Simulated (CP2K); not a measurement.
# NiO2: single point with LDA

NiO2:

```
Ni O
1.0
     7.15975    0.00000    0.00000
     6.61058    2.74996    0.00000
     6.61058    1.32014    2.41236
Ni O
1 2
Direct
  0.00000 0.00000 0.00000
  0.37879 0.37879 0.37879
  0.62121 0.62121 0.62121
```

The cell comes from a database or a generator and needn't be the stable form of this composition.

* Program: CP2K 2026.2
* Task: single point
* Functional: LDA
* Potentials or basis: GTH_POTENTIALS Ni GTH-PADE-q18, O GTH-PADE-q6; DZVP-MOLOPT-SR-GTH basis
* Density cutoff: 8163 eV
* k mesh: 8 × 8 × 8
* Occupations: fermi-dirac, width 0.1 eV
* Spin: collinear spin, ferromagnetic start
* Starting moments: [1.0, 0.0, 0.0] μB
* SCF solver: diagonalisation with k points
* Quickstep method: GPW
* EPS_DEFAULT: 1.0E-10
* EPS_SCF: 1.0E-6
* MAX_SCF: 150
* SCF_GUESS: ATOMIC
* k points reduced by the point group: yes
* Mesh centred on Gamma: yes
* CHOLESKY: OFF
* EPS_EIGVAL: 1.0E-7
* MIXING METHOD: BROYDEN_MIXING
* MIXING ALPHA: 0.2
* MIXING BETA (1/bohr): 1.5
* NBUFFER: 10
* NGRIDS: 4
* REL_CUTOFF (Ry): 60
* Basis sets: Ni DZVP-MOLOPT-SR-GTH-q18, O DZVP-MOLOPT-SR-GTH-q6
* Potentials: Ni GTH-PADE-q18 of GTH_POTENTIALS, O GTH-PADE-q6 of GTH_POTENTIALS
* MULTIPLICITY of the start: 3
* ADDED_MOS: [15, 17]
* CUTOFF of the grids: 600 Ry

| Property | Result |
| --- | --- |
| Pressure | -7.3 GPa |
| Largest force | 0.821 eV/Å |
| Net moment | 0.00 μB per cell |
| Absolute moment | 0.00 μB per cell |
| Mulliken charges | Ni +0.22; O -0.11 e |

Forces on the atoms (eV/Å):
```
Ni   0.000  0.000  0.000
O   -0.800 -0.160 -0.095
O    0.800  0.160  0.095
```

Stress tensor (GPa, compression positive):
```
-5.53  0.55  0.32
 0.55 -8.16  0.06
 0.32  0.06 -8.23
```

Run time: 4.2 min on 1 thread of Arm Neoverse V1 (shared host), peak memory 1.5 GiB.

Caveat: Mulliken charges move with the basis; the basis of atomic orbitals isn't converged, which shifts pressures, moduli and gaps.
